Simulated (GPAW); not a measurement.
The system is WC (Qusongite).

```
W C
1.0
     2.90650    0.00000    0.00000
    -1.45325    2.51710    0.00000
     0.00000    0.00000    2.83660
W C
1 1
Direct
  0.00000 0.00000 0.00000
  0.66667 0.33333 0.50000
```

| Item | Value |
| --- | --- |
| Program | GPAW 26.7.0 |
| Task | relaxation of cell and atoms |
| Functional | TASK |
| Potentials or basis | GPAW PAW data sets (gpaw-data 1.2.1) |
| Cutoff | 800 eV |
| Basis | pw |
| k mesh | 7 × 7 × 7 |
| Occupations | fermi-dirac, width 0.05 eV |
| Spin | no spin polarisation |

At the start: pressure 7.2 GPa; volume 10.38 Å³/atom.

Q: Where does the relaxation end?

A: Over 5 steps the energy falls by 4.5 meV/atom and the volume is 10.56 Å³/atom (+1.8 %); space group P-6m2 (No. 187, to 0.05 Å).

Step by step:
```csv
step,energy change (eV),largest force (eV/Å),pressure (GPa),volume (Å³)
1,0.0000,0.0000,7.22,20.75
2,-0.0071,0.0000,3.06,20.96
3,-0.0090,0.0000,0.06,21.12
4,-0.0090,0.0000,-0.02,21.13
5,-0.0090,0.0000,-0.02,21.13
```

Final structure:
```cif
data_structure
_symmetry_space_group_name_H-M 'P 1'
_symmetry_Int_Tables_number 1
_cell_length_a 2.9254
_cell_length_b 2.9254
_cell_length_c 2.8506
_cell_angle_alpha 90.000
_cell_angle_beta 90.000
_cell_angle_gamma 120.000
_cell_volume 21.13
loop_
_atom_site_label
_atom_site_type_symbol
_atom_site_fract_x
_atom_site_fract_y
_atom_site_fract_z
_atom_site_occupancy
W1 W 0.00000 0.00000 0.00000 1
C1 C 0.66667 0.33333 0.50000 1
```

Caveat: the real-space grid changes only in steps as the cell moves; the PAW data sets were made with another functional, which shifts forces and pressure a little.

Run time: a run of the TASK cell relaxation behind this (2 atoms in its input) took 3.6 min of wall time on one thread of Arm Neoverse V1. The host was shared with other jobs.
